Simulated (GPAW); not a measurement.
# HgTe (Coloradoite) (F-43m) in GPAW: equation of state

Aim: energy against volume of HgTe (Coloradoite) in PBE, for its equilibrium volume and stiffness.

All numbers are computed with GPAW 26.7.0; they aren't measurements. Logs are shortened: lines on timing, memory, paths and dates and some standing lists are left out, and cuts for length are marked. The log counts tension as positive stress, the text compression.

### Step 1. The structure

It takes space group F-43m (No. 216, cubic). Conventional cell: a = 6.429 Å, b = 6.429 Å, c = 6.429 Å, α = 90.00°, β = 90.00°, γ = 90.00°. Hg (site symmetry -43m) has 4 Te at 2.78 Å as nearest neighbours. Te (site symmetry -43m) has 4 Hg at 2.78 Å as nearest neighbours.

### Step 2. Equation of state, PBE

Input file run.py:

```python
from ase import Atoms
from ase.eos import EquationOfState
from ase.io import Trajectory
from ase.units import GPa
from gpaw import GPAW, PW

atoms = Atoms(['Hg', 'Te'],
              cell=[[0.0, 3.2145, 3.2145],
                    [3.2145, 0.0, 3.2145],
                    [3.2145, 3.2145, 0.0]],
              scaled_positions=[[0.0, 0.0, 0.0],
                                [0.75, 0.75, 0.75]],
              pbc=True)

traj = Trajectory('eos.traj', 'w')
volumes, energies = [], []
for x in [0.94, 0.96, 0.98, 1.0, 1.02, 1.04, 1.06]:
    a = atoms.copy()
    a.set_cell(atoms.cell * x**(1 / 3), scale_atoms=True)
    calc = GPAW(mode=PW(600),
                xc='PBE',
                kpts={'size': (7, 7, 7), 'gamma': True},
                occupations={'name': 'fermi-dirac', 'width': 0.05},
                nbands=18,
                convergence={'density': 1e-05, 'energy': 1e-05},
                maxiter=150,
                txt=f'eos-{x:.2f}.txt')
    a.calc = calc
    energies.append(a.get_potential_energy(force_consistent=True))
    volumes.append(a.get_volume())
    p = -a.get_stress()[:3].mean() / GPa
    calc.write(f'eos-{x:.2f}.gpw')
    traj.write(a)
    print(f'{x:.2f} {volumes[-1]:10.4f} A^3 {energies[-1]:14.6f} eV {p:9.3f} GPa', flush=True)

v0, e0, B = EquationOfState(volumes, energies, eos='birchmurnaghan').fit()
print(f'V0 = {v0:.4f} A^3, E0 = {e0:.6f} eV, B0 = {B / GPa:.2f} GPa')
```

Potentials or basis: GPAW PAW data sets (gpaw-data 1.2.1), pw.

On the command line:

```console
OMP_NUM_THREADS=1 python run.py
```

What it wrote:

```text
__  _  _
 | _ |_)|_||  |
 |__||  | ||/\| - 26.7.0

Input parameters:
  mode=PW(ecut=600.0),
  convergence={'density': 1e-05, 'energy': 1e-05},
  kpts=MonkhorstPack(size=(7, 7, 7), gamma=True),
  maxiter=150,
  nbands=18,
  occupations=Occupations(name='fermi-dirac', width=0.05),
  xc=XC(name='PBE')

Diagonalizing LCAO Hamiltonian
Converting LCAO to pw mode

                      Te

       Hg

Atoms  # Å, Bohr magnetons
|   | symbol |        x |        y |        z |    initial magnetic moments |
|---|--------|----------|----------|----------|-----------------------------|
| 0 |     Hg | 0.000000 | 0.000000 | 0.000000 | ( 0.0000,  0.0000,  0.0000) |
| 1 |     Te | 4.756583 | 4.756583 | 4.756583 | ( 0.0000,  0.0000,  0.0000) |

Unit cell  # Å
| periodic |        x |        y |        z |  lengths |    angles |
|----------|----------|----------|----------|----------|-----------|
|      yes | 0.000000 | 3.171055 | 3.171055 | 4.484550 | 60.000000 |
|      yes | 3.171055 | 0.000000 | 3.171055 | 4.484550 | 60.000000 |
|      yes | 3.171055 | 3.171055 | 0.000000 | 4.484550 | 60.000000 |

Number of symmetries: 24
Symmetry operations  # r_c * U_cc + t_c -> r_c
|    | kind |            matrix            |
|----|------|------------------------------|
|  0 |  E   |  1, 0, 0,  0, 1, 0,  0, 0, 1 |
|  1 |  σ   |  1, 0, 0,  0, 0, 1,  0, 1, 0 |
|  2 |  σ   |  1, 0,-1,  0, 1,-1,  0, 0,-1 |
|  3 |  C3  |  1, 0,-1,  0, 0,-1,  0, 1,-1 |
|  4 |  C3  |  1,-1, 0,  0,-1, 1,  0,-1, 0 |
|  5 |  σ   |  1,-1, 0,  0,-1, 0,  0,-1, 1 |
|  6 |  σ   |  0, 1, 0,  1, 0, 0,  0, 0, 1 |
|  7 |  C3  |  0, 1, 0,  0, 0, 1,  1, 0, 0 |
|  8 |  C2  |  0, 1,-1,  1, 0,-1,  0, 0,-1 |
|  9 |  S4  |  0, 1,-1,  0, 0,-1,  1, 0,-1 |
| 10 |  C3  |  0, 0, 1,  1, 0, 0,  0, 1, 0 |
| 11 |  σ   |  0, 0, 1,  0, 1, 0,  1, 0, 0 |
| 12 |  S4  |  0, 0,-1,  1, 0,-1,  0, 1,-1 |
| 13 |  C3  |  0, 0,-1,  0, 1,-1,  1, 0,-1 |
| 14 |  S4  |  0,-1, 1,  1,-1, 0,  0,-1, 0 |
| 15 |  C2  |  0,-1, 1,  0,-1, 0,  1,-1, 0 |
| 16 |  C3  |  0,-1, 0,  1,-1, 0,  0,-1, 1 |
| 17 |  S4  |  0,-1, 0,  0,-1, 1,  1,-1, 0 |
| 18 |  S4  | -1, 1, 0, -1, 0, 1, -1, 0, 0 |
| 19 |  C3  | -1, 1, 0, -1, 0, 0, -1, 0, 1 |
| 20 |  C3  | -1, 0, 1, -1, 1, 0, -1, 0, 0 |
| 21 |  S4  | -1, 0, 1, -1, 0, 0, -1, 1, 0 |
| 22 |  σ   | -1, 0, 0, -1, 1, 0, -1, 0, 1 |
| 23 |  C2  | -1, 0, 0, -1, 0, 1, -1, 1, 0 |

BZ-sampling:
  Number of BZ points: 343
  Number of IBZ points: 20

  Monkhorst-Pack size: [7, 7, 7]
  Monkhorst-Pack shift: [0, 0, 0]

K-points  # in reciprocal-cell coordinates
|     |                                coordinates |     weight |
|-----|--------------------------------------------|------------|
|   0 | (  0.00000000,   0.00000000,   0.00000000) | 0.00291545 |
|   1 | (  0.14285714,   0.14285714,   0.00000000) | 0.01749271 |
|   2 | (  0.14285714,   0.14285714,   0.14285714) | 0.02332362 |
|   3 | (  0.28571429,   0.14285714,   0.14285714) | 0.03498542 |
|   4 | (  0.28571429,   0.28571429,   0.00000000) | 0.01749271 |
|   5 | (  0.28571429,   0.28571429,   0.14285714) | 0.06997085 |
|   6 | (  0.28571429,   0.28571429,   0.28571429) | 0.02332362 |
|   7 | (  0.42857143,  -0.28571429,  -0.28571429) | 0.03498542 |
|   8 | (  0.42857143,   0.28571429,  -0.42857143) | 0.13994169 |
|   9 | (  0.42857143,   0.28571429,  -0.28571429) | 0.06997085 |
| ... |                                            |            |
|  19 | (  0.42857143,   0.42857143,   0.42857143) | 0.02332362 |

Plane wave coefficients: 2144
Cutoff: 600.0 eV

Spin-components: 1 (collinear spins)
Bands:           18
Projectors:      11
Spin-degeneracy: 2
Datatype:        complex128

Parallelization:
  kpt:    1
  domain: 1
  band:   1

Density:
  Valence electrons: 24.0
  Components: 1
  Grid points: [27 27 27]
  Charge: 0.0  # |e|

Potential:
  Grid points: [27 27 27]

species:
  Hg:
    name:    Mercury
    Z:       80.0
    valence: 18
    core:    62
    charge:  0.0  # [|e|]
    compensation charges:
      type: gauss
      rc: 0.41  # [Å]
      lmax: 2
    cutoffs:
      filter: 2.17  # [Å]
      core: 2.06  # [Å]
    projectors
    | kind |    occ | energy [eV] | rcut [Å] |
    |------|--------|-------------|----------|
    |   6s |  2.000 |      -6.783 |    1.307 |
    |   5p |  6.000 |     -66.572 |    1.291 |
    |   6p |  0.000 |      -1.056 |    1.291 |
    |   5d | 10.000 |      -9.891 |    1.302 |
    |    s |        |      20.429 |    1.307 |
    |    d |        |      17.320 |    1.302 |

    Using partial waves for Hg as LCAO basis

  Te:
    name:    Tellurium
    Z:       52.0
    valence: 6
    core:    46
    charge:  0.0  # [|e|]
    compensation charges:
      type: gauss
      rc: 0.36  # [Å]
      lmax: 2
    cutoffs:
      filter: 2.09  # [Å]
      core: 3.17  # [Å]
    projectors
    | kind |    occ | energy [eV] | rcut [Å] |
    |------|--------|-------------|----------|
    |   5s |  2.000 |     -15.089 |    1.180 |
    |   5p |  4.000 |      -5.955 |    1.196 |
    |    s |        |      12.123 |    1.180 |
    |    p |        |      21.256 |    1.196 |
    |    d |        |       0.000 |    1.238 |

    Using partial waves for Te as LCAO basis

Reference energy: -717946.462161  # eV

eigensolver:
  PPCG
  Converge bands: occupied
  niter=2

density mixing:
  MSR1-Mixer
  Pratt-step length: 0.05
  Maximum mixing coefficient: 0.75
  Old densities: 10
  SVD Regularization: 0.005
  Good broyden scale: 1.0
  Trust region scale: 1.0
  Backstep threshold: 4.0
  History deletion threshold: 6.0
  Fourier metric: weight=20.0, sigma=0.015

occupation numbers:
  Fermi-Dirac:
    width: 0.0500  # eV

poisson solver:
  ecut: 4800.0  # eV

xc functional:
  name: PBE with 2 nearest neighbor stencil

convergence criteria:
- Maximum integral of absolute [dens]ity change: 1e-05 electrons / valence electron
- Maximum [total energy] change in last 3 cyles: 1e-05 eV / valence electron
- Maximum integral of absolute [eigenst]ate change: 4e-08 eV^2 / valence electron
maximum number of iterations: 150

SCF iterations
|iter     | |      energy | eigst |  dens |
|---------|-|-------------|-------|-------|
|iter:   1| |   -4.462022 | -0.05 |       |
|iter:   2| |   -4.421760 | -2.03 | -1.43 |
|iter:   3| |   -4.311408 | -1.96 | -1.48 |
|iter:   4| |   -4.323727 | -2.69 | -1.88 |
|iter:   5| |   -4.330924 | -2.99 | -2.20 |
|iter:   6| |   -4.331249 | -4.41 | -3.28 |
|iter:   7| |   -4.331299 | -5.03 | -3.69 |
|iter:   8| |   -4.331300c| -6.66 | -4.27 |
|iter:   9| |   -4.331300c| -7.18 | -4.96 |
|iter:  10| |   -4.331300c| -7.83c| -5.50c|

Converged in 10 steps
Energy contributions relative to reference atoms: (reference = -717946.462161)

Energy contributions:
  Kinetic:          37.095535
  Coulomb:         -30.961189
  Zero:             -2.012673
  External:          0.000000
  Xc:               -8.452648
  Entropy:          -0.000649
  Spinorbit:         0.000000
  ----------------------------
  Free energy:      -4.331624
  Extrapolated:     -4.331300

dipole moment: (-17.136971, -17.136971, -17.136971)  # |e|*Ang

Fermi level: 5.250
Eigenvalues  # (at kpt = [0.000, 0.000, 0.000])
| band index |      eig [eV] | occ [0-2] |
|------------|---------------|-----------|
|          0 |       -58.530 |     2.000 |
|        ... |               |           |
|          5 |        -2.598 |     2.000 |
|          6 |        -2.598 |     2.000 |
|          7 |        -2.021 |     2.000 |
|          8 |        -2.021 |     2.000 |
|          9 |         4.757 |     2.000 |
|         10 |         5.211 |     1.367 |
|         11 |         5.211 |     1.367 |
|         12 |         5.211 |     1.367 |
|         13 |         9.366 |     0.000 |
|         14 |         9.366 |     0.000 |
|         15 |         9.366 |     0.000 |
|         16 |        11.745 |     0.000 |
|         17 |        15.026 |     0.000 |

No gap
No difference between direct/indirect transitions

Stress tensor  # eV/Ang^3
|         x |         y |         z |
|-----------|-----------|-----------|
| -0.043936 |  0.000000 | -0.000000 |
|  0.000000 | -0.043936 |  0.000000 |
| -0.000000 |  0.000000 | -0.043936 |

# Writing to eos-0.96.gpw (mode='')
```

Wall time 1.8 min (1 thread of Arm Neoverse V2, shared host); peak memory 0.29 GiB.

What came out:

| Property | Result |
| --- | --- |
| Equilibrium volume | 36.76 Å³/atom (rough: see the caveat) |
| Bulk modulus | 35 GPa (rough) |

Energy against volume, from the lowest point:
```
volume (Å³/atom)  energy (meV/atom)
          31.223             117.49
          31.887              85.19
          32.551              58.75
          33.215              37.53
          33.880              20.98
          34.544               8.62
          35.208               0.00
```

Caveat: the minimum lies near or beyond the end of the volumes run. The run has no spin-orbit coupling, so splittings on Hg, Te are missing.
